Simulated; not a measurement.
## Structure relaxation of CdH2O2

Computed with DFT PBE, scalar-relativistic, plane waves, PAW.

The start is a database structure of CdH2O2, space group Cm (No. 8).

The final relaxation ran on this input, with the default PAW datasets:

```yaml
crystal:
  lattice:
    - [3.1034249128, -5.6409552353, 0.0]
    - [3.1034249128, 5.6409552353, 0.0]
    - [-1.1897718408, 0.0, 3.0473058333]
  atoms:
    - { symbol: Cd, position: [0.0685107466, 0.7911546478, 0.9712186945] }
    - { symbol: Cd, position: [0.7911546478, 0.0685107466, 0.9712186945] }
    - { symbol: H, position: [0.3097988336, 0.6688321371, 0.4895723385] }
    - { symbol: H, position: [0.6688321371, 0.3097988336, 0.4895723385] }
    - { symbol: H, position: [0.5859724374, 0.5859724374, 0.3515365279] }
    - { symbol: H, position: [0.4036413595, 0.4036413595, 0.6047360912] }
    - { symbol: O, position: [0.845571622, 0.845571622, 0.4032231177] }
    - { symbol: O, position: [0.3485605008, 0.8419340379, 0.592230803] }
    - { symbol: O, position: [0.8419340379, 0.3485605008, 0.592230803] }
    - { symbol: O, position: [0.4100236773, 0.4100236773, 0.3114605913] }
basis:
  ecutwfc: 420
kpoints:
  mp_grid: { grid: [6, 6, 10] }
hamiltonian:
  xc: pbe
scf:
  occupations: { method: gaussian, width: 0.02 }
output:
  forces: true
  stress: true
  eigenvalues: true
relax:
  adjacent_minimum: "off"
  f_tol: 0.01
  max_steps: 80
  cell: { stress_tol: 0.05 }
```

Launched as:

```bash
dft run input.yaml --threads 1 --pin off --max-ram 2560MiB --backend cpu --events-out ev --progress --plain --runs-dir out
```

It took 13 min on 1 thread of Arm Neoverse V1, on a shared host, peak memory 0.61 GiB.

End of the output:

```
SCF converged after 5 iterations
Free energy (F): -18842.021172 eV
Harris-Foulkes:  -18842.021172 eV  (|F-HF|=2.22e-10)
Internal energy: -18842.021172 eV  (E = F + TS)
E sigma→0 (E₀):  -18842.021172 eV
Fermi energy:    6.164824 eV
--- Per-component energies (eV) ---
  E_band       = -1103.587854
  E_kinetic    = 1763.088494
  E_local      = -9544.776867  (includes V_loc(G=0)·N_el)
  E_nonlocal   = 270.436726
  E_hartree    = 4251.213820
  E_xc         = -681.448841
  E_vxc        = -862.029096  (∫ρ·V_xc dr)
  E_paw        = -8805.410490  (= ΣΔE_a)
  E_vpaw       = -1232.739633  (= ΣTr[D̂ρ^β])
  E_aug_tail   = 0.005090  (compensation charges beyond the density's cutoff)
  E_ewald      = -6095.129103
  E_smearing   =  0.000000  (= −TS)
  E_closure    =  0.000000  (closes the sum)
  Σ components = -18842.021172   (vs F -18842.021172, Δ=0.00e0)
--- Forces (eV/Å), atoms counted from 1 ---
  atom   1  Cd    -0.00073639    -0.00089769    -0.00022243
  atom   2  Cd    -0.00073639     0.00089769    -0.00022243
  atom   3  H      0.00131154    -0.00047575    -0.00059065
  atom   4  H      0.00131154     0.00047575    -0.00059065
  atom   5  H     -0.00659008     0.00000000    -0.00078906
  atom   6  H     -0.00032403     0.00000000    -0.00140823
  atom   7  O      0.00113197     0.00000000     0.00086917
  atom   8  O     -0.00022766     0.00144503     0.00011604
  atom   9  O     -0.00022766    -0.00144503     0.00011604
  atom  10  O      0.00508424     0.00000000     0.00271960
  max |Σ_I F_I| component: 2.91e-6 eV/Å
--- Stress (GPa, compression-positive) ---
        0.005296       0.000000       0.006677
        0.000000       0.016995       0.000000
        0.006677       0.000000       0.018932
  P = ⅓ Tr σ = 0.0137 GPa (0.137 kbar)
--- Relaxed structure (9 steps of the walk, 8 accepted, 2 SCFs on fresh bases) ---
  F+E_penalty+E_count = -18842.02117195 eV   max|allowed force component| = 6.590e-3 eV/Å   (the final SCF, on the basis selected at the relaxed cell)
  cell:  # Å, volume = 106.8894 Å³
    - [3.102480, -5.637746, 0.029978]
    - [3.102480, 5.637746, 0.029978]
    - [-1.159974, 0.000000, 3.044348]
  atoms:
    - { symbol: Cd, position: [0.067315, 0.787941, 0.971329] }
    - { symbol: Cd, position: [0.787941, 0.067315, 0.971329] }
    - { symbol: H, position: [0.312519, 0.668174, 0.490583] }
    - { symbol: H, position: [0.668174, 0.312519, 0.490583] }
    - { symbol: H, position: [0.588091, 0.588091, 0.352170] }
    - { symbol: H, position: [0.402097, 0.402097, 0.603634] }
    - { symbol: O, position: [0.847113, 0.847113, 0.403814] }
    - { symbol: O, position: [0.348567, 0.839785, 0.590988] }
    - { symbol: O, position: [0.839785, 0.348567, 0.590988] }
    - { symbol: O, position: [0.412398, 0.412398, 0.311581] }
```

Total energies depend on the potentials used, so only differences within one code and one set of settings carry meaning.

The result has space group Cm (No. 8). Cd has 5 O at 2.27–2.35 Å and 4 H at 2.61–2.84 Å (next Cd at 3.15 Å); H on Wyckoff site b (2 atoms of the primitive cell) is coordinated by 1 O at 0.98 Å; around H on Wyckoff site a (1 atom of the primitive cell) lie 1 O at 1.05 Å; H on Wyckoff site a (1 atom of the primitive cell) has 1 O at 0.98 Å.

Against the elements it lies at -0.975 eV/atom. The zero of energy is the elements' standard structures at the same level (H₂, O₂ as molecules); no fitted shifts are applied.

No dispersion correction is applied, so the spacing between layers, chains or molecules is poorly fixed, and with it the volume and density.

Symmetry constrained the relaxation, so the result can be a saddle point.